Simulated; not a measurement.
**SnAs: a sweep of the sphere radii**

Aim: hold SnAs and all else fixed and vary the sphere radii, to see how far energy and properties move.

The COD entry's cell or inner coordinates are ideal or old and differ from later refinements, so a difference from it is no clean test against experiment.

Program: an electronic-structure code. Level of theory: DFT, PBE, all-electron LAPW, scalar-relativistic. These are calculated values, not measurements.

3 further runs of the same task are left out: 2 that didn't finish, 1 set aside as unsound or not needed. Runs told in other sessions of the task aren't counted.

## 1. The starting structure

The structure is cubic, space group Fm-3m (No. 225). Conventional cell: a = 5.681 Å, b = 5.681 Å, c = 5.681 Å, α = 90.00°, β = 90.00°, γ = 90.00°. Sn (site symmetry m-3m) has 6 As at 2.84 Å in its first shell of neighbours. As (site symmetry m-3m) has 6 Sn at 2.84 Å in its first shell of neighbours.

As a file:

```cif
data_structure
_symmetry_space_group_name_H-M 'Fm-3m'
_symmetry_Int_Tables_number 225
_cell_length_a 5.6810
_cell_length_b 5.6810
_cell_length_c 5.6810
_cell_angle_alpha 90.000
_cell_angle_beta 90.000
_cell_angle_gamma 90.000
_cell_volume 183.35
loop_
_atom_site_label
_atom_site_type_symbol
_atom_site_symmetry_multiplicity
_atom_site_Wyckoff_symbol
_atom_site_fract_x
_atom_site_fract_y
_atom_site_fract_z
_atom_site_occupancy
Sn1 Sn 4 a 0.00000 0.00000 0.00000 1
As1 As 4 b 0.50000 0.00000 0.00000 1
```

The file gives the conventional cell by its symmetry; the runs use the cell typed in the input.

The geometry is a database entry used as it stands. It may stem from high pressure or temperature, or be incomplete, so it serves as a test cell.

Atoms are numbered in the order of the input: Sn1, As2.

## 2. With all sphere radii typed as 0.852 Å

Input file input.yaml:

```yaml
crystal:
  lattice:
    - [0.0, 2.8405, 2.8405]
    - [2.8405, 0.0, 2.8405]
    - [2.8405, 2.8405, 0.0]
  atoms:
    - { symbol: Sn, position: [0.0, 0.0, 0.0] }
    - { symbol: As, position: [0.5, 0.5, 0.5] }
kpoints:
  mp_grid: { grid: [11, 11, 11] }
scf:
  occupations: { method: fermi_dirac, width: 0.05 }
hamiltonian:
  xc: pbe
  pseudopotentials:
    kind: all_electron
    lapw: { basis_error: 0.0005, muffin_tin_radii: { Sn: 0.852, As: 0.852 } }
output:
  forces: true
  stress: true
  eigenvalues: true
```

Started as:

```
$ dft run input.yaml --threads 1 --pin off --max-ram 2048MiB --backend cpu --events-out ev --progress --plain --runs-dir out
```

Output (excerpt; [...] marks lines left out):

```text
LAPW: plane waves up to 14.716 Å⁻¹, error target 5.0e-4 eV per atom; small_component_spin mean_spin; As in spheres of 0.852 Å, 23 of its electrons in bands, Dirac shells []; Sn in spheres of 0.852 Å, 40 of its electrons in bands, Dirac shells []
[...]
Pseudopotentials: kind: all_electron
Pseudopotential: Sn, LAPW, valence charge 40, Koelling and Harmon's equation, gaussian nucleus
Pseudopotential: As, LAPW, valence charge 23, Koelling and Harmon's equation, gaussian nucleus
Functional definition: PBE
[...]
Crystal: 2 atoms, lattice volume = 45.837 Å³
Basis set: ecut = 825.0517813695933 eV, 2445 PW (Γ), exchange–correlation at level 2
Bands: 38, of which v1, the nominal top of the filled ones, is band 32 counted from 1 (31 counted from 0)
Symmetry: 48 space group operations
Space group: Fm-3m (ITA 225), of the structure as read, at distance tolerance 3.6e-5 Å
k-points: 56 of 1331
[...]
SCF iter   1: F=—  HF=-229613.545952 eV  |F-HF|=—  |Δ(HF+E_count)|=         —  Δρ=2.25e-2  dr2=4.04e-1  ethr=6.42e-4  ⟨swp⟩=2.1  Hψ=13162  notcnv=0
[...]
SCF iter   9: F=-229613.443358 eV  HF=-229613.443358 eV  |F-HF|=8.38e-9  |Δ(HF+E_count)|=   3.01e-7  Δρ=5.82e-6  dr2=2.32e-8  ethr=1.57e-9  ⟨swp⟩=3.0  Hψ=6126  notcnv=0
[...]
SCF converged after 9 iterations
Free energy (F): -229613.443358 eV
[...]
E sigma→0 (E₀):  -229613.441264 eV
Entropy (-TS):   -0.004188 eV (-2.094 meV/atom)
Fermi energy:    13.584413 eV
[...]
--- Forces (eV/Å), atoms counted from 1 ---
  atom   1  Sn    -0.00000000     0.00000000     0.00000000
  atom   2  As     0.00000000    -0.00000000    -0.00000000
[...]
--- Stress (GPa, compression-positive) ---
        4.750994       0.000000       0.000000
        0.000000       4.750994       0.000000
        0.000000       0.000000       4.750994
  P = ⅓ Tr σ = 4.7510 GPa (47.510 kbar)
--- Band table (eV; the first three rows and the last of 56) ---
[...]
```

Run time: 50 s. Hardware: 1 thread of Intel Xeon Platinum 8559C (Emerald Rapids), shared host; peak memory 0.99 GiB.

In short: pressure 4.75 GPa; no gap.

## 3. With all sphere radii typed as 1.023 Å

Edit input.yaml of step 2 so:

```diff
@@ -16,3 +16,3 @@
     kind: all_electron
-    lapw: { basis_error: 0.0005, muffin_tin_radii: { Sn: 0.852, As: 0.852 } }
+    lapw: { basis_error: 0.0005, muffin_tin_radii: { Sn: 1.023, As: 1.023 } }
 output:
```

Started as:

```
$ dft run input.yaml --threads 1 --pin off --max-ram 2048MiB --backend cpu --events-out ev --progress --plain --runs-dir out
```

Output (excerpt; [...] marks lines left out):

```text
LAPW: plane waves up to 12.205 Å⁻¹, error target 5.0e-4 eV per atom; small_component_spin mean_spin; As in spheres of 1.023 Å, 23 of its electrons in bands, Dirac shells []; Sn in spheres of 1.023 Å, 38 of its electrons in bands, Dirac shells []
[...]
Pseudopotentials: kind: all_electron
Pseudopotential: Sn, LAPW, valence charge 38, Koelling and Harmon's equation, gaussian nucleus
Pseudopotential: As, LAPW, valence charge 23, Koelling and Harmon's equation, gaussian nucleus
Functional definition: PBE
[...]
Crystal: 2 atoms, lattice volume = 45.837 Å³
Basis set: ecut = 567.5148294996013 eV, 1411 PW (Γ), exchange–correlation at level 2
Bands: 37, of which v1, the nominal top of the filled ones, is band 31 counted from 1 (30 counted from 0)
Symmetry: 48 space group operations
Space group: Fm-3m (ITA 225), of the structure as read, at distance tolerance 3.6e-5 Å
k-points: 56 of 1331
[...]
SCF iter   1: F=—  HF=-229613.546022 eV  |F-HF|=—  |Δ(HF+E_count)|=         —  Δρ=2.22e-2  dr2=4.09e-1  ethr=6.71e-4  ⟨swp⟩=2.1  Hψ=12193  notcnv=0
[...]
SCF iter  10: F=-229613.443457 eV  HF=-229613.443457 eV  |F-HF|=2.91e-10  |Δ(HF+E_count)|=   7.19e-9  Δρ=2.03e-6  dr2=1.95e-9  ethr=2.26e-10  ⟨swp⟩=3.0  Hψ=5904  notcnv=0
[...]
SCF converged after 10 iterations
Free energy (F): -229613.443457 eV
[...]
E sigma→0 (E₀):  -229613.441363 eV
Entropy (-TS):   -0.004188 eV (-2.094 meV/atom)
Fermi energy:    13.584477 eV
[...]
--- Forces (eV/Å), atoms counted from 1 ---
  atom   1  Sn     0.00000000    -0.00000000     0.00000000
  atom   2  As    -0.00000000    -0.00000000     0.00000000
[...]
--- Stress (GPa, compression-positive) ---
        4.751191       0.000000      -0.000000
        0.000000       4.751191      -0.000000
       -0.000000      -0.000000       4.751191
  P = ⅓ Tr σ = 4.7512 GPa (47.512 kbar)
--- Band table (eV; the first three rows and the last of 56) ---
[...]
```

Wall time 29 s (1 thread of Intel Xeon Platinum 8559C (Emerald Rapids), shared host); peak memory 0.7 GiB.

Read from it: pressure 4.75 GPa; no gap.

## 4. With all sphere radii typed as 1.193 Å

Edit input.yaml of step 3 so:

```diff
@@ -16,3 +16,3 @@
     kind: all_electron
-    lapw: { basis_error: 0.0005, muffin_tin_radii: { Sn: 1.023, As: 1.023 } }
+    lapw: { basis_error: 0.0005, muffin_tin_radii: { Sn: 1.193, As: 1.193 } }
 output:
```

Started as:

```
$ dft run input.yaml --threads 1 --pin off --max-ram 2048MiB --backend cpu --events-out ev --progress --plain --runs-dir out
```

Output (excerpt; [...] marks lines left out):

```text
LAPW: plane waves up to 10.292 Å⁻¹, error target 5.0e-4 eV per atom; small_component_spin mean_spin; As in spheres of 1.193 Å, 23 of its electrons in bands, Dirac shells []; Sn in spheres of 1.193 Å, 32 of its electrons in bands, Dirac shells []
[...]
Pseudopotentials: kind: all_electron
Pseudopotential: Sn, LAPW, valence charge 32, Koelling and Harmon's equation, gaussian nucleus
Pseudopotential: As, LAPW, valence charge 23, Koelling and Harmon's equation, gaussian nucleus
Functional definition: PBE
[...]
Crystal: 2 atoms, lattice volume = 45.837 Å³
Basis set: ecut = 403.59609791515265 eV, 869 PW (Γ), exchange–correlation at level 2
Bands: 33, of which v1, the nominal top of the filled ones, is band 28 counted from 1 (27 counted from 0)
Symmetry: 48 space group operations
Space group: Fm-3m (ITA 225), of the structure as read, at distance tolerance 3.6e-5 Å
k-points: 56 of 1331
[...]
SCF iter   1: F=—  HF=-229613.546168 eV  |F-HF|=—  |Δ(HF+E_count)|=         —  Δρ=2.18e-2  dr2=4.03e-1  ethr=7.31e-4  ⟨swp⟩=2.4  Hψ=11144  notcnv=0
[...]
SCF iter  10: F=-229613.443518 eV  HF=-229613.443518 eV  |F-HF|=2.27e-9  |Δ(HF+E_count)|=   1.76e-8  Δρ=2.32e-6  dr2=1.99e-9  ethr=1.95e-10  ⟨swp⟩=2.4  Hψ=5164  notcnv=0
[...]
SCF converged after 10 iterations
Free energy (F): -229613.443518 eV
[...]
E sigma→0 (E₀):  -229613.441424 eV
Entropy (-TS):   -0.004188 eV (-2.094 meV/atom)
Fermi energy:    13.584476 eV
[...]
--- Forces (eV/Å), atoms counted from 1 ---
  atom   1  Sn    -0.00000000    -0.00000000     0.00000000
  atom   2  As    -0.00000000    -0.00000000    -0.00000000
[...]
--- Stress (GPa, compression-positive) ---
        4.751322       0.000000       0.000000
        0.000000       4.751322       0.000000
        0.000000       0.000000       4.751322
  P = ⅓ Tr σ = 4.7513 GPa (47.513 kbar)
--- Band table (eV; the first three rows and the last of 56) ---
[...]
```

It took 17 s on 1 thread of Intel Xeon Platinum 8559C (Emerald Rapids), shared host; peak memory 0.55 GiB.

Read from it: pressure 4.75 GPa; no gap.

## 5. All runs together

```
                sphere radius (Å)  energy from the first row (meV/atom)  pressure (GPa)  SCF cycles, by the record's count  time
all sphere radii typed as 0.852 Å                                  0.00            4.75                                  9  50 s
all sphere radii typed as 1.023 Å                                 -0.05            4.75                                 10  29 s
all sphere radii typed as 1.193 Å                                 -0.08            4.75                                 10  17 s
```

Energies are those extrapolated to zero smearing.

## 6. Summary of results

| quantity | value |
| --- | --- |
| largest change of energy from «all sphere radii typed as 0.852 Å» (zero smearing) | -0.1 meV/atom (all sphere radii typed as 1.193 Å) |
| pressure, in all runs (LAPW) | 4.75 GPa |

What this shows: Across the runs the energy spans 0.1 meV/atom. A complete basis would give the same answer for any radius, so the spread shows part of the basis error. The pressure spans under 0.01 GPa (LAPW).
